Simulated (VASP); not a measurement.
Input of a VASP 6.6.1 run:

The input INCAR:

```
PREC = Accurate ; ENCUT = 600
EDIFF = 1E-7 ; ISMEAR = -1
SIGMA = 0.05 ; LREAL = False
LASPH = True ; NELM = 80
ALGO = Fast ; ISIF = 3
LWAVE = False ; LCHARG = False
GGA = RE ; IBRION = 2
NSW = 60 ; EDIFFG = -0.005
```

KPOINTS

```
regular mesh
0
Gamma
  7 7 7
```

File POSCAR:

```
TiPbO3
1.0
    3.9690490000      0.0000000000      0.0000000000
    0.0000000000      3.9690490000      0.0000000000
    0.0000000000      0.0000000000      3.9690490000
Pb Ti O
1 1 3
Direct
    0.0000000000      0.0000000000      0.0000000000
    0.5000000000      0.5000000000      0.5000000000
    0.0000000000      0.5000000000      0.5000000000
    0.5000000000      0.5000000000      0.0000000000
    0.5000000000      0.0000000000      0.5000000000
```

Potentials or basis: VASP PAW PBE potentials, release 64 (Pb_d, Ti_sv, O).

The run is started by

```bash
$ cat potpaw_PBE.64/Pb_d/POTCAR potpaw_PBE.64/Ti_sv/POTCAR potpaw_PBE.64/O/POTCAR > POTCAR
$ mpirun -np 1 vasp_std > vasp.out
```

(1) What does it give for the band gap on the k mesh?

(2) What does it give for the relaxed volume?

(3) What does it give for the space group after relaxing (to 0.05 Å)?

(4) What does it give for the relaxed cell?

## Answers

(1) 1.86 eV, indirect (least direct gap 1.87 eV).

(2) 12.72 Å³/atom.

(3) Pm-3m (No. 221).

(4) a = 3.992 Å, b = 3.992 Å, c = 3.992 Å, α = 90.00°, β = 90.00°, γ = 90.00°.

Caveat: the PAW data sets were made with another functional, which shifts forces and pressure a little; spin-orbit coupling is left out, which as a rule narrows the gap of such compounds by several tenths of an eV; an odd mesh through Γ misses points on the zone boundary, where band edges often lie.

Time and hardware: the revPBE cell relaxation behind this (5 atoms in its input) took 3.8 min on one MPI rank of Intel Xeon Platinum 8488C (Sapphire Rapids). The host was shared, so the time is rough.
